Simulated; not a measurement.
Ni3Pt:

```
Pt Ni
1.0
     3.62457    0.00000    0.00000
     0.00000    3.62457    0.00000
     0.00000    0.00000    3.62457
Pt Ni
1 3
Cartesian
  0.0000 0.0000 0.0000
  1.8123 1.8123 0.0000
  0.0000 1.8123 1.8123
  1.8123 0.0000 1.8123
```

The cell comes from a database or a generator and needn't be the stable form of this composition.

| Item | Value |
| --- | --- |
| Program | unnamed code |
| Task | single point |
| Functional | PBE |
| Potentials or basis | built-in PAW |
| Cutoff | 420 eV (not typed: the program's choice for these potentials) |
| k mesh | 7 × 7 × 7 |
| Occupations | fermi-dirac, width 0.05 eV |
| Spin | collinear spin, ferromagnetic start |
| Starting moments | [0.0, 1.0, 1.0, 1.0] μB |

On this cell: pressure 5.2 GPa; largest force zero by symmetry; net moment 2.09 μB per cell; site moments Pt +0.30; Ni +0.64 μB; band gap on the k mesh none (metal or under the smearing width).

The same run follows on a disturbed copy (atoms moved at random, drawn with an rms of 0.05 Å):

```xyz
4
Lattice="3.6246 0.0000 0.0000 0.0000 3.6246 0.0000 0.0000 0.0000 3.6246" Properties=species:S:1:pos:R:3 pbc="T T T"
Pt    0.0328    0.0683    0.0637
Ni    1.8469    1.8556    0.0238
Ni   -0.0052    1.8298    1.8024
Ni    1.8830   -0.0142    1.8568
```

**Question.** What changes?

**Answer.** The energy (extrapolated to zero smearing) moves by +14.5 meV/atom; pressure 5.9 GPa; largest force 0.897 eV/Å; net moment 2.11 μB per cell; site moments Pt +0.30; Ni +0.64, +0.65 μB; band gap on the k mesh none (metal or under the smearing width).

Forces on the atoms (eV/Å):
```
Pt   0.284 -0.537 -0.659
Ni  -0.124 -0.013 -0.043
Ni   0.356  0.277  0.652
Ni  -0.516  0.274  0.050
```

Stress tensor (GPa, compression positive):
```
 5.52 -0.14 -0.11
-0.14  6.21  0.42
-0.11  0.42  5.96
```

Of two timed runs behind this (PBE single point; inputs of 4 atoms), the shorter took 4.1 s of wall time and the longer 46 s, on 2 threads of Intel Xeon Platinum 8581C (Emerald Rapids). Launch command: `dft run input.yaml --threads 2 --pin off --max-ram 5120MiB --backend cpu --events-out ev --progress --plain --runs-dir out`. The hosts were shared, so the times are rough. The program was a development build.
